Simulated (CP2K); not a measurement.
# SiC (Moissanite 6H) (P6_3mc) in CP2K: notebook, part 3 of 3

CP2K 2026.2. The steps go on from the part before.

## Step 5: Band structure, r2SCAN

sic_bands.inp reads:

```
&GLOBAL
  PROJECT sic_bands
  RUN_TYPE ENERGY_FORCE
  PRINT_LEVEL LOW
&END GLOBAL
&FORCE_EVAL
  METHOD QS
  STRESS_TENSOR ANALYTICAL
  &DFT
    BASIS_SET_FILE_NAME BASIS_MOLOPT_UZH
    POTENTIAL_FILE_NAME POTENTIAL_UZH
    &MGRID
      CUTOFF 675
      REL_CUTOFF 60
      NGRIDS 5
    &END MGRID
    &QS
      METHOD GPW
      EPS_DEFAULT 1.0E-10
    &END QS
    &KPOINTS
      SCHEME MONKHORST-PACK 8 8 2
      GAMMA_CENTERED T
      SYMMETRY T
      SYMMETRY_BACKEND SPGLIB
    &END KPOINTS
    &SCF
      SCF_GUESS ATOMIC
      EPS_SCF 1.0E-6
      MAX_SCF 100
      ADDED_MOS 30
      CHOLESKY OFF
      EPS_EIGVAL 1.0E-7
      &DIAGONALIZATION ON
        ALGORITHM STANDARD
      &END DIAGONALIZATION
      &MIXING ON
        METHOD BROYDEN_MIXING
        ALPHA 0.4
        BETA 1.5
        NBUFFER 8
      &END MIXING
      &SMEAR ON
        METHOD FERMI_DIRAC
        ELECTRONIC_TEMPERATURE [K] 580.226
      &END SMEAR
    &END SCF
    &XC
      &XC_FUNCTIONAL
        &MGGA_X_R2SCAN
        &END MGGA_X_R2SCAN
        &MGGA_C_R2SCAN
        &END MGGA_C_R2SCAN
      &END XC_FUNCTIONAL
    &END XC
    &PRINT
      &KPOINTS ON
      &END KPOINTS
      &MULLIKEN ON
      &END MULLIKEN
      &MO ON
        ENERGIES T
        OCCUPATION_NUMBERS T
        &EACH
          QS_SCF 0
        &END EACH
        ADD_LAST NUMERIC
      &END MO
      &LOWDIN ON
      &END LOWDIN
      &HIRSHFELD ON
        SHAPE_FUNCTION DENSITY
      &END HIRSHFELD
      &BAND_STRUCTURE
        FILE_NAME bands.bs
        ADDED_MOS 2
        &KPOINT_SET
          UNITS B_VECTOR
          NPOINTS 8
          SPECIAL_POINT GAMMA 0.00000000 0.00000000 0.00000000
          SPECIAL_POINT M 0.50000000 0.00000000 0.00000000
          SPECIAL_POINT K 0.33333333 0.33333333 0.00000000
          SPECIAL_POINT GAMMA 0.00000000 0.00000000 0.00000000
          SPECIAL_POINT A 0.00000000 0.00000000 0.50000000
          SPECIAL_POINT L 0.50000000 0.00000000 0.50000000
          SPECIAL_POINT H 0.33333333 0.33333333 0.50000000
          SPECIAL_POINT A 0.00000000 0.00000000 0.50000000
        &END KPOINT_SET
        &KPOINT_SET
          UNITS B_VECTOR
          NPOINTS 8
          SPECIAL_POINT L 0.50000000 0.00000000 0.50000000
          SPECIAL_POINT M 0.50000000 0.00000000 0.00000000
        &END KPOINT_SET
        &KPOINT_SET
          UNITS B_VECTOR
          NPOINTS 8
          SPECIAL_POINT K 0.33333333 0.33333333 0.00000000
          SPECIAL_POINT H 0.33333333 0.33333333 0.50000000
        &END KPOINT_SET
      &END BAND_STRUCTURE
    &END PRINT
  &END DFT
  &SUBSYS
    &CELL
      A 3.0950000000 0.0000000000 0.0000000000
      B -1.5475000000 2.6803486247 0.0000000000
      C 0.0000000000 0.0000000000 15.1700000000
      PERIODIC XYZ
    &END CELL
    &COORD
      Si  1.5475000002 0.8934495415 6.9524110000
      Si  -0.0000000002 1.7868990832 14.5374110000
      Si  1.5475000002 0.8934495415 12.0100890000
      Si  -0.0000000002 1.7868990832 4.4250890000
      Si  0.0000000000 0.0000000000 9.4812500000
      Si  0.0000000000 0.0000000000 1.8962500000
      C   1.5475000002 0.8934495415 5.0561610000
      C   -0.0000000002 1.7868990832 12.6411610000
      C   1.5475000002 0.8934495415 10.1138390000
      C   -0.0000000002 1.7868990832 2.5288390000
      C   0.0000000000 0.0000000000 7.5850000000
      C   0.0000000000 0.0000000000 0.0000000000
    &END COORD
    &KIND Si
      BASIS_SET DZVP-MOLOPT-PBE-GTH-q4
      POTENTIAL GTH-PBE-q4
    &END KIND
    &KIND C
      BASIS_SET DZVP-MOLOPT-PBE-GTH-q4
      POTENTIAL GTH-PBE-q4
    &END KIND
    &PRINT
      &ATOMIC_COORDINATES ON
      &END ATOMIC_COORDINATES
      &CELL ON
      &END CELL
    &END PRINT
  &END SUBSYS
  &PRINT
    &FORCES ON
    &END FORCES
    &STRESS_TENSOR ON
    &END STRESS_TENSOR
  &END PRINT
&END FORCE_EVAL
```

Potentials or basis: POTENTIAL_UZH Si GTH-PBE-q4, C GTH-PBE-q4; DZVP-MOLOPT-PBE-GTH basis.

Launch:

```console
OMP_NUM_THREADS=1 cp2k.psmp -i sic_bands.inp -o sic_bands.out
```

sic_bands.out:

```text

 CP2K| version string:                                       CP2K version 2026.2
 CP2K| Input file name                                             sic_bands.inp

 GLOBAL| Force Environment number                                              1
 GLOBAL| Basis set file name                                    BASIS_MOLOPT_UZH
 GLOBAL| Potential file name                                       POTENTIAL_UZH
 GLOBAL| MM Potential file name                                     MM_POTENTIAL
 GLOBAL| Coordinate file name                                      __STD_INPUT__
 GLOBAL| Method name                                                        CP2K
 GLOBAL| Project name                                                  sic_bands
 GLOBAL| Run type                                                   ENERGY_FORCE
 GLOBAL| FFT library                                                       FFTW3
[... 6 lines left out ...]
 GLOBAL| Total number of message passing processes                             1
 GLOBAL| Number of threads for this process                                    1
 GLOBAL| CPU model name                                                  UNKNOWN

 CELL| Volume [angstrom^3]:                                           125.845450
 CELL| Vector a [angstrom]:       3.095     0.000     0.000   |a| =     3.095000
 CELL| Vector b [angstrom]:      -1.548     2.680     0.000   |b| =     3.095000
 CELL| Vector c [angstrom]:       0.000     0.000    15.170   |c| =    15.170000
 CELL| Angle (b,c), alpha [degree]:                                    90.000000
 CELL| Angle (a,c), beta  [degree]:                                    90.000000
 CELL| Angle (a,b), gamma [degree]:                                   120.000000
 CELL| Numerically orthorhombic:                                              NO
 CELL| Periodicity                                                           XYZ

 CELL_REF| Volume [angstrom^3]:                                       125.845450
 CELL_REF| Vector a [angstrom     3.095     0.000     0.000   |a| =     3.095000
 CELL_REF| Vector b [angstrom    -1.548     2.680     0.000   |b| =     3.095000
 CELL_REF| Vector c [angstrom     0.000     0.000    15.170   |c| =    15.170000
 CELL_REF| Angle (b,c), alpha [degree]:                                90.000000
 CELL_REF| Angle (a,c), beta  [degree]:                                90.000000
 CELL_REF| Angle (a,b), gamma [degree]:                               120.000000
 CELL_REF| Numerically orthorhombic:                                          NO
 CELL_REF| Periodicity                                                       XYZ
[... 10 lines left out ...]

[... 1039 lines left out ...]
       9     C        2          4.364789                             -0.364789
      10     C        2          4.364789                             -0.364789
      11     C        2          4.366736                             -0.366736
      12     C        2          4.366736                             -0.366736
 # Total charge                             48.000000                  0.000000

 KPOINTS| Band Structure Calculation
 KPOINTS| Number of k-point sets                                               3
 KPOINTS| Number of added MOs/bands                                            2
 KPOINTS| Number of k-points in set    1                                      57
 KPOINTS| In units of b-vector [2pi/Bohr]
 KPOINTS| Special point     1       GAMMA     0.000000     0.000000     0.000000
 KPOINTS| Special point     2           M     0.500000     0.000000     0.000000
 KPOINTS| Special point     3           K     0.333333     0.333333     0.000000
 KPOINTS| Special point     4       GAMMA     0.000000     0.000000     0.000000
 KPOINTS| Special point     5           A     0.000000     0.000000     0.500000
 KPOINTS| Special point     6           L     0.500000     0.000000     0.500000
 KPOINTS| Special point     7           H     0.333333     0.333333     0.500000
 KPOINTS| Special point     8           A     0.000000     0.000000     0.500000
 KPOINTS| Number of k-points in set    2                                       9
 KPOINTS| In units of b-vector [2pi/Bohr]
 KPOINTS| Special point     1           L     0.500000     0.000000     0.500000
 KPOINTS| Special point     2           M     0.500000     0.000000     0.000000
 KPOINTS| Number of k-points in set    3                                       9
 KPOINTS| In units of b-vector [2pi/Bohr]
 KPOINTS| Special point     1           K     0.333333     0.333333     0.000000
 KPOINTS| Special point     2           H     0.333333     0.333333     0.500000

 ENERGY| Total FORCE_EVAL ( QS ) energy [hartree]            -57.833988589784433

 FORCES| Atomic forces [hartree/bohr]
 FORCES|   Atom     x               y               z               |f|
 FORCES|      1  1.73232150E-09 -1.17378650E-08  6.61449610E-04   6.61449610E-04
 FORCES|      2 -1.62856594E-09  1.21371716E-08  6.61472841E-04   6.61472841E-04
 FORCES|      3 -2.04606142E-09 -2.20809153E-11  3.39059115E-04   3.39059115E-04
 FORCES|      4  2.03888643E-09 -7.36704058E-11  3.39071623E-04   3.39071623E-04
 FORCES|      5 -2.78692606E-09 -1.68611928E-09  9.55734389E-04   9.55734389E-04
 FORCES|      6  2.74794991E-09  1.48104888E-09  9.55728407E-04   9.55728407E-04
 FORCES|      7 -2.53727469E-09 -4.34472239E-09 -4.30274386E-05   4.30274389E-05
 FORCES|      8  2.64085143E-09  4.30770628E-09 -4.30172560E-05   4.30172563E-05
 FORCES|      9  3.40936039E-09 -1.01247181E-08  1.13209087E-03   1.13209087E-03
 FORCES|     10 -3.45031063E-09  1.03436700E-08  1.13211141E-03   1.13211141E-03
 FORCES|     11 -1.34392915E-09 -5.61029554E-09 -2.74122856E-03   2.74122856E-03
 FORCES|     12  1.22109929E-09  5.34000572E-09 -2.74125179E-03   2.74125179E-03
 FORCES| Sum    -2.59894877E-12  1.01308429E-11  6.08193207E-04
 FORCES| Total atomic force                                       6.08193207E-04

 STRESS| Analytical stress tensor [bar]
 STRESS|                        x                   y                   z
 STRESS|      x       -2.79298012422E+04  -2.18061878422E-02  -8.21880333485E-05
 STRESS|      y       -2.18061878422E-02  -2.79304333539E+04   3.36280938049E-04
 STRESS|      z       -8.21880333485E-05   3.36280938049E-04  -1.83700988069E+04
 STRESS| 1/3 Trace                                            -2.47434444677E+04
 STRESS| Determinant                                          -1.43303570550E+13

 STRESS| Eigenvectors and eigenvalues of the analytical stress tensor [bar]
 STRESS|                        1                   2                   3
 STRESS| Eigenvalues  -2.79304341053E+04  -2.79298004908E+04  -1.83700988069E+04
 STRESS|      x           0.034435972916      0.999406906004     -0.000000008597
 STRESS|      y           0.999406906004     -0.034435972916      0.000000035175
 STRESS|      z          -0.000000034858      0.000000009804      1.000000000000
```

bands.bs:

```text
# Set 1: 8 special points, 57 k-points, 56 bands
#  Special point 1          0.00000000     0.00000000     0.00000000  GAMMA
#  Special point 2          0.50000000     0.00000000     0.00000000  M
#  Special point 3          0.33333333     0.33333333     0.00000000  K
#  Special point 4          0.00000000     0.00000000     0.00000000  GAMMA
#  Special point 5          0.00000000     0.00000000     0.50000000  A
#  Special point 6          0.50000000     0.00000000     0.50000000  L
#  Special point 7          0.33333333     0.33333333     0.50000000  H
#  Special point 8          0.00000000     0.00000000     0.50000000  A
#  Point 1      Spin 1:     0.00000000     0.00000000     0.00000000       0.01754386
#   Band    Energy [eV]     Occupation
       1    -8.47697977     2.00000000
       2    -7.94530030     2.00000000
       3    -7.90550408     2.00000000
       4    -6.38181792     2.00000000
       5    -6.35346431     2.00000000
       6    -4.88867119     2.00000000
[... 48 lines left out ...]
      55    24.95220195     0.00000000
[... 1392 lines left out ...]
      56    24.95220210     0.00000000
#  Point 26     Spin 1:     0.00000000     0.00000000     0.06250000       0.01754386
#   Band    Energy [eV]     Occupation
       1    -8.47485852     2.00000000
       2    -7.99459896     2.00000000
       3    -7.85213662     2.00000000
       4    -6.48771619     2.00000000
       5    -6.24604794     2.00000000
       6    -4.89853476     2.00000000
[... 31 lines left out ...]
      38    16.05086357     0.00000000
      39    16.05088158     0.00000
```

Run time: 5.2 min. Hardware: 1 thread of Arm Neoverse V2, shared host; peak memory 0.94 GiB.

Results:

```
Free energy             : -1573.7429 eV
Pressure                : -2.5 GPa
Largest force           : 0.141 eV/Å
Band gap on the k mesh  : 2.60 eV, indirect (least direct gap 3.78 eV)
Band gap along the path : 2.60 eV, indirect (least direct gap 3.78 eV)
Mulliken charges        : Si +0.82, +0.79, +0.81; C -0.79, -0.81, -0.82 e
Hirshfeld charges       : Si +0.31; C -0.31 e
```

Forces in eV/Å, atoms in the order of the input:
```
Si   0.000  0.000  0.034
Si   0.000  0.000  0.034
Si   0.000  0.000  0.017
Si   0.000  0.000  0.017
Si   0.000  0.000  0.049
Si   0.000  0.000  0.049
C    0.000  0.000 -0.002
C    0.000  0.000 -0.002
C    0.000  0.000  0.058
C    0.000  0.000  0.058
C    0.000  0.000 -0.141
C    0.000  0.000 -0.141
```

Stress tensor (GPa, compression positive):
```
-2.79  0.00  0.00
 0.00 -2.79  0.00
 0.00  0.00 -1.84
```

Levels at the corners of the path, in eV from the valence-band top:
```tsv
point	band 21	band 22	band 23	band 24	band 25	band 26	band 27	band 28
Γ	-0.32	-0.05	0.00	0.00	5.59	5.81	6.18	6.81
M	-1.93	-1.90	-1.75	-1.18	2.60	2.81	3.81	4.56
K	-3.31	-2.36	-2.20	-2.20	4.10	4.10	4.39	5.81
Γ	-0.32	-0.05	0.00	0.00	5.59	5.81	6.18	6.81
A	-0.10	-0.10	-0.10	-0.10	5.67	5.67	6.47	6.47
L	-1.83	-1.83	-1.40	-1.40	2.66	2.66	4.06	4.06
H	-2.79	-2.79	-2.39	-2.39	4.31	4.31	5.01	5.01
A	-0.10	-0.10	-0.10	-0.10	5.67	5.67	6.47	6.47
L	-1.83	-1.83	-1.40	-1.40	2.66	2.66	4.06	4.06
M	-1.93	-1.90	-1.75	-1.18	2.60	2.81	3.81	4.56
K	-3.31	-2.36	-2.20	-2.20	4.10	4.10	4.39	5.81
H	-2.79	-2.79	-2.39	-2.39	4.31	4.31	5.01	5.01
```

Caveat: Mulliken charges move with the basis; the potentials were made for another functional, which shifts forces and pressure; the basis of atomic orbitals isn't converged, which shifts pressures, moduli and gaps. r2SCAN opens gaps a little over a GGA but as a rule still falls short of measured ones.

## Step 6: Summary

| level | cutoff of the non-local correlation (Ry) | gap on the mesh (eV) | pressure (GPa) | largest force (eV/Å) |
| --- | --- | --- | --- | --- |
| HLE16 | - | 2.92 | -39.5 | 0.14 |
| optB88-vdW | 300 | 2.42 | -0.2 | 0.15 |
| BLYP | - | 2.55 | 3.0 | 0.15 |
| r2SCAN | - | 2.60 | -2.5 | 0.14 |

Alike in all rows: task band structure; potentials or basis POTENTIAL_UZH Si GTH-PBE-q4, C GTH-PBE-q4; DZVP-MOLOPT-PBE-GTH basis; no spin polarisation; cell as given; k mesh 8 × 8 × 2; smearing fermi-dirac 0.05 eV.

Caveats: the potentials were made for another functional, which shifts forces and pressure; the basis of atomic orbitals isn't converged, which shifts pressures, moduli and gaps; the potentials were made for a functional far from this one (some runs); the cell as given lies far from equilibrium (some runs).

Total energies depend on the potentials used, so only differences within one code and one set of settings carry meaning.
